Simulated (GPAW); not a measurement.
# PtRh (R-3m) in GPAW: single point with PBE

Aim: the single point of PtRh with PBE.

All numbers are computed with GPAW 26.7.0; they aren't measurements. Logs are shortened: lines on timing, memory, paths and dates and some standing lists are left out, and cuts for length are marked. The log counts tension as positive stress, the text compression.

### 1 Starting point

It takes space group R-3m (No. 166, trigonal). Conventional cell: a = 2.741 Å, b = 2.741 Å, c = 13.429 Å, α = 90.00°, β = 90.00°, γ = 120.00°. Around Pt (site symmetry -3m) lie 6 Pt at 2.74 Å and 6 Rh at 2.74 Å. Around Rh (site symmetry -3m) lie 6 Rh at 2.74 Å and 6 Pt at 2.74 Å.

The cell comes from a database or a generator and needn't be the stable form of this composition.

### 2 Single point, PBE

Contents of run.py:

```python
from ase import Atoms
from ase.dft.bandgap import bandgap
from ase.io import write
from ase.units import GPa
from gpaw import GPAW, PW

atoms = Atoms(['Pt', 'Rh'],
              cell=[[1.370260657, 0.7911203592, 4.4762400203],
                    [-1.370260657, 0.7911203592, 4.4762400203],
                    [0.0, -1.5822407183, 4.4762400203]],
              scaled_positions=[[0.0, 0.0, 0.0],
                                [0.5, 0.5, 0.5]],
              pbc=True)

calc = GPAW(mode=PW(450),
            xc='PBE',
            kpts={'size': (9, 9, 9), 'gamma': True},
            occupations={'name': 'fermi-dirac', 'width': 0.05},
            nbands=29,
            maxiter=120,
            txt='gpaw.txt')
atoms.calc = calc
energy = atoms.get_potential_energy()
forces = atoms.get_forces()
stress = atoms.get_stress()
calc.write('gs.gpw')
write('result.traj', atoms)
print(f'Energy: {energy:.6f} eV')
print('Forces (eV/A):')
print(forces.round(4))
print('Stress (GPa):', (stress / GPa).round(3))
print('Fermi level:', round(calc.get_fermi_level(), 4), 'eV')
print(f'Gap: {bandgap(calc)[0]:.4f} eV, direct: {bandgap(calc, direct=True)[0]:.4f} eV')
```

Potentials or basis: GPAW PAW data sets (gpaw-data 1.2.1), pw.

The run is started by

```console
$ OMP_NUM_THREADS=1 python run.py
```

gpaw.txt:

```text
__  _  _
 | _ |_)|_||  |
 |__||  | ||/\| - 26.7.0

Input parameters:
  mode=PW(ecut=450.00000000000006),
  kpts=MonkhorstPack(size=(9, 9, 9), gamma=True),
  maxiter=120,
  nbands=29,
  occupations=Occupations(name='fermi-dirac', width=0.05),
  xc=XC(name='PBE')

Diagonalizing LCAO Hamiltonian
Converting LCAO to pw mode

       Rh

       Pt

Atoms  # Å, Bohr magnetons
|   | symbol |        x |        y |        z |    initial magnetic moments |
|---|--------|----------|----------|----------|-----------------------------|
| 0 |     Pt | 0.000000 | 0.000000 | 0.000000 | ( 0.0000,  0.0000,  0.0000) |
| 1 |     Rh | 0.000000 | 0.000000 | 6.714360 | ( 0.0000,  0.0000,  0.0000) |

Unit cell  # Å
| periodic |         x |         y |        z |  lengths |    angles |
|----------|-----------|-----------|----------|----------|-----------|
|      yes |  1.370261 |  0.791120 | 4.476240 | 4.747653 | 33.550535 |
|      yes | -1.370261 |  0.791120 | 4.476240 | 4.747653 | 33.550535 |
|      yes |  0.000000 | -1.582241 | 4.476240 | 4.747653 | 33.550535 |

Number of symmetries: 12
Symmetry operations  # r_c * U_cc + t_c -> r_c
|    | kind |            matrix            |
|----|------|------------------------------|
|  0 |  E   |  1, 0, 0,  0, 1, 0,  0, 0, 1 |
|  1 |  σ   |  1, 0, 0,  0, 0, 1,  0, 1, 0 |
|  2 |  σ   |  0, 1, 0,  1, 0, 0,  0, 0, 1 |
|  3 |  C3  |  0, 1, 0,  0, 0, 1,  1, 0, 0 |
|  4 |  C3  |  0, 0, 1,  1, 0, 0,  0, 1, 0 |
|  5 |  σ   |  0, 0, 1,  0, 1, 0,  1, 0, 0 |
|  6 |  C2  |  0, 0,-1,  0,-1, 0, -1, 0, 0 |
|  7 |  S6  |  0, 0,-1, -1, 0, 0,  0,-1, 0 |
|  8 |  S6  |  0,-1, 0,  0, 0,-1, -1, 0, 0 |
|  9 |  C2  |  0,-1, 0, -1, 0, 0,  0, 0,-1 |
| 10 |  C2  | -1, 0, 0,  0, 0,-1,  0,-1, 0 |
| 11 |  i   | -1, 0, 0,  0,-1, 0,  0, 0,-1 |

BZ-sampling:
  Number of BZ points: 729
  Number of IBZ points: 85

  Monkhorst-Pack size: [9, 9, 9]
  Monkhorst-Pack shift: [0, 0, 0]

K-points  # in reciprocal-cell coordinates
|     |                                coordinates |     weight |
|-----|--------------------------------------------|------------|
|   0 | (  0.00000000,   0.00000000,   0.00000000) | 0.00137174 |
|   1 | (  0.11111111,   0.00000000,  -0.11111111) | 0.00823045 |
|   2 | (  0.11111111,   0.00000000,   0.00000000) | 0.00823045 |
|   3 | (  0.11111111,   0.11111111,  -0.11111111) | 0.00823045 |
|   4 | (  0.11111111,   0.11111111,   0.00000000) | 0.00823045 |
|   5 | (  0.11111111,   0.11111111,   0.11111111) | 0.00274348 |
|   6 | (  0.22222222,  -0.11111111,  -0.11111111) | 0.00823045 |
|   7 | (  0.22222222,   0.00000000,  -0.22222222) | 0.00823045 |
|   8 | (  0.22222222,   0.00000000,  -0.11111111) | 0.01646091 |
|   9 | (  0.22222222,   0.00000000,   0.00000000) | 0.00823045 |
| ... |                                            |            |
|  84 | (  0.44444444,   0.44444444,   0.44444444) | 0.00274348 |

Plane wave coefficients: 663
Cutoff: 450.00000000000006 eV

Spin-components: 1 (collinear spins)
Bands:           29
Projectors:      12
Spin-degeneracy: 2
Datatype:        complex128

Parallelization:
  kpt:    1
  domain: 1
  band:   1

Density:
  Valence electrons: 31.0
  Components: 1
  Grid points: [24 24 24]
  Charge: 0.0  # |e|

Potential:
  Grid points: [24 24 24]

species:
  Pt:
    name:    Platinum
    Z:       78.0
    valence: 16
    core:    62
    charge:  0.0  # [|e|]
    compensation charges:
      type: gauss
      rc: 0.41  # [Å]
      lmax: 2
    cutoffs:
      filter: 2.26  # [Å]
      core: 2.26  # [Å]
    projectors
    | kind |    occ | energy [eV] | rcut [Å] |
    |------|--------|-------------|----------|
    |   6s |  1.000 |      -5.628 |    1.307 |
    |   5p |  6.000 |     -56.051 |    1.371 |
    |   6p |  0.000 |      -0.845 |    1.371 |
    |   5d |  9.000 |      -6.153 |    1.307 |
    |    s |        |      21.583 |    1.307 |
    |    d |        |      21.058 |    1.307 |

    Using partial waves for Pt as LCAO basis

  Rh:
    name:    Rhodium
    Z:       45.0
    valence: 15
    core:    30
    charge:  0.0  # [|e|]
    compensation charges:
      type: gauss
      rc: 0.38  # [Å]
      lmax: 2
    cutoffs:
      filter: 2.48  # [Å]
      core: 2.35  # [Å]
    projectors
    | kind |    occ | energy [eV] | rcut [Å] |
    |------|--------|-------------|----------|
    |   5s |  1.000 |      -4.297 |    1.270 |
    |   4p |  6.000 |     -50.429 |    1.381 |
    |   5p |  0.000 |      -0.852 |    1.381 |
    |   4d |  8.000 |      -5.942 |    1.244 |
    |    s |        |      22.915 |    1.270 |
    |    d |        |      21.270 |    1.244 |

    Using partial waves for Rh as LCAO basis

Reference energy: -630510.009768  # eV

eigensolver:
  PPCG
  Converge bands: occupied
  niter=2

density mixing:
  MSR1-Mixer
  Pratt-step length: 0.05
  Maximum mixing coefficient: 0.75
  Old densities: 10
  SVD Regularization: 0.005
  Good broyden scale: 1.0
  Trust region scale: 1.0
  Backstep threshold: 4.0
  History deletion threshold: 6.0
  Fourier metric: weight=20.0, sigma=0.015

occupation numbers:
  Fermi-Dirac:
    width: 0.0500  # eV

poisson solver:
  ecut: 3600.0000000000005  # eV

xc functional:
  name: PBE with 2 nearest neighbor stencil

convergence criteria:
- Maximum [total energy] change in last 3 cyles: 0.0005 eV / valence electron
- Maximum integral of absolute [dens]ity change: 0.0001 electrons / valence electron
- Maximum integral of absolute [eigenst]ate change: 4e-08 eV^2 / valence electron
maximum number of iterations: 120

SCF iterations
|iter     | |      energy | eigst |  dens |
|---------|-|-------------|-------|-------|
|iter:   1| |  -14.955598 | +0.01 |       |
|iter:   2| |  -14.603917 | -2.70 | -1.13 |
|iter:   3| |  -14.057254 | -2.18 | -1.19 |
|iter:   4| |  -13.741257 | -2.75 | -1.40 |
|iter:   5| |  -13.722218 | -3.71 | -1.99 |
|iter:   6| |  -13.719618 | -3.76 | -2.39 |
|iter:   7| |  -13.719303c| -4.25 | -2.68 |
|iter:   8| |  -13.719364c| -5.69 | -3.65 |
|iter:   9| |  -13.719370c| -6.40 | -4.12c|
|iter:  10| |  -13.719371c| -7.60c| -4.42c|

Converged in 10 steps
Energy contributions relative to reference atoms: (reference = -630510.009768)

Energy contributions:
  Kinetic:          -8.286278
  Coulomb:           3.983503
  Zero:             -0.586699
  External:          0.000000
  Xc:               -8.814771
  Entropy:          -0.030251
  Spinorbit:         0.000000
  ----------------------------
  Free energy:     -13.734496
  Extrapolated:    -13.719371

dipole moment: (0.000000, -0.000000, -46.125176)  # |e|*Ang

Fermi level: 11.847
Eigenvalues  # (at kpt = [0.000, 0.000, 0.000])
| band index |      eig [eV] | occ [0-2] |
|------------|---------------|-----------|
|          0 |       -41.277 |     2.000 |
|        ... |               |           |
|          7 |         5.345 |     2.000 |
|          8 |         7.942 |     2.000 |
|          9 |         7.942 |     2.000 |
|         10 |         8.549 |     2.000 |
|         11 |         8.744 |     2.000 |
|         12 |         8.744 |     2.000 |
|         13 |        10.572 |     2.000 |
|         14 |        10.572 |     2.000 |
|         15 |        11.950 |     0.228 |
|         16 |        12.162 |     0.004 |
|         17 |        12.162 |     0.004 |
|         18 |        19.071 |     0.000 |
|         19 |        26.828 |     0.000 |
|         20 |        27.611 |     0.000 |
|         21 |        32.456 |     0.000 |
|         22 |        32.456 |     0.000 |
|        ... |               |           |
|         28 |        39.903 |     0.000 |

No gap
No difference between direct/indirect transitions

Forces  # eV/Ang
|       x |       y |       z |
|---------|---------|---------|
| 0.00000 | 0.00000 | 0.00000 |  # Pt   0
| 0.00000 | 0.00000 | 0.00000 |  # Rh   1

Stress tensor  # eV/Ang^3
|         x |         y |         z |
|-----------|-----------|-----------|
| -0.036965 |  0.000000 |  0.000000 |
|  0.000000 | -0.036965 |  0.000000 |
|  0.000000 |  0.000000 | -0.024630 |

# Writing to gs.gpw (mode='')
```

Wall time 74 s (1 thread of Arm Neoverse V1, shared host); peak memory 0.19 GiB.

What came out:

```
Free energy            : -13.7345 eV
Pressure               : 5.3 GPa
Band gap on the k mesh : none (metal or under the smearing width)
```

Caveat: the cutoff is short for stress and forces, so pressures can be off by a GPa or more; the program warned that so skewed a cell can give wrong results. The run has no spin-orbit coupling, so splittings on Pt are missing.
